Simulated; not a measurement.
Pb:

```
Pb
1.0
     0.00000    3.43900    3.43900
     3.43900    0.00000    3.43900
     3.43900    3.43900    0.00000
Pb
2
Direct
  0.25000 0.25000 0.25000
  0.00000 0.00000 0.00000
```

This isn't the form of Pb at room conditions, which is fcc.

Base run:

```yaml
Program: an electronic-structure code
Functional: PBEsol
Potentials_or_basis: all-electron LAPW, scalar-relativistic
Cutoff: 231 eV
Density_cutoff: 925 eV
Basis_error_allowed: 0.001 eV/atom
k_mesh: 7 × 7 × 7
Occupations: fermi-dirac, width 0.05 eV
Spin: no spin polarisation
```

Its results: pressure 0.5 GPa.

Task: After a change of settings the same cell gave: pressure 1.1 GPa. Which change was it?
A. functional from PBEsol to LDA
B. functional from PBEsol to BLYP
C. functional from PBEsol to r2SCAN

Result: C.

Not every run made on this cell is shown here.

Cost: 8 timed runs behind this (inputs of 2 atoms) needed 10 to 43 s of wall time each (median 28 s), on one thread of various Arm Neoverse and Intel Xeon processors. The hosts were shared with other jobs. The program was a development build.
